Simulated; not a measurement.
From input file to script: SrO, space group P6_3/mmc.

```yaml
crystal:
  lattice:
    - [3.553288, 0.0, 0.0]
    - [-1.776644, 3.077238, 0.0]
    - [0.0, 0.0, 6.217304]
  atoms:
    - { symbol: Sr, position: [0.3333333333333333, 0.6666666666666666, 0.25] }
    - { symbol: Sr, position: [0.6666666666666666, 0.3333333333333333, 0.75] }
    - { symbol: O, position: [0.0, 0.0, 0.0] }
    - { symbol: O, position: [0.0, 0.0, 0.5] }
kpoints:
  mp_grid:
    grid: [6, 6, 3]
hamiltonian:
  xc: lda
  pseudopotentials:
    kind: paw
scf:
  occupations:
    method: fixed
```

`run_robust.py`
```python
# -*- coding: utf-8 -*-
"""Stop the SCF of SrO from a callback once the residual is small."""

import dft as az


def main():
    lattice = az.Lattice.of(
        (3.553288, 0.0, 0.0),
        (-1.776644, 3.077238, 0.0),
        (0.0, 0.0, 6.217304),
    )
    sites = [
        ("Sr", (1 / 3, 2 / 3, 0.25)),
        ("Sr", (2 / 3, 1 / 3, 0.75)),
        ("O", (0.0, 0.0, 0.0)),
        ("O", (0.0, 0.0, 0.5)),
    ]
    xtal = az.Crystal(lattice=lattice)
    for symbol, position in sites:
        xtal = xtal.atom(symbol, position)

    calc = xtal.calculation()
    calc = calc.functional("lda").pseudopotentials("paw")
    calc = calc.kpoints(mesh=(6, 6, 3))
    calc = calc.occupations(az.OccupationsMethod.FIXED)

    token = az.CancelToken()


    def watch(event):
        if event["event"] == "scf_iter":
            row = event["data"]
            print(f"iteration {row['iter']:2d}  Harris-Foulkes {row['harris_foulkes_ev']:.5f} eV  residual {row['dr2_ev']:.2e} eV")
            if row["dr2_ev"] < 1e-4:
                token.cancel()


    try:
        calc.session().plan().execute(on_event=watch, cancel=token)
        print("finished before the stop was seen")
    except az.CancelledError:
        print("stopped by the token")


if __name__ == "__main__":
    main()
```

Running `python run_robust.py` prints:
```text
DeckWarning: basis.ecutwfc = 420 eV, auto-derived from the records' recommended cutoffs: set by Sr (normal level)
iteration  1  Harris-Foulkes -8005.30680 eV  residual 1.47e-01 eV
iteration  2  Harris-Foulkes -8005.27988 eV  residual 1.91e-02 eV
iteration  3  Harris-Foulkes -8005.27539 eV  residual 1.54e-03 eV
iteration  4  Harris-Foulkes -8005.27493 eV  residual 3.69e-05 eV
stopped by the token
```
(Warnings from the package without file and line.)

Absolute energies stand on the zero of these potentials, so only differences at equal settings mean something. A total without «per atom» is that of the cell as typed. This cell is a computed structure, which may not be the phase found in nature. Hardware and time: 0.9 s on 1 thread of Arm Neoverse V2 (shared host), peak memory 0.31 GiB.

(A comment or docstring line of the script was reworded after the run, the code is as it ran; lines on the test bed's own set-up are left out of the output.)
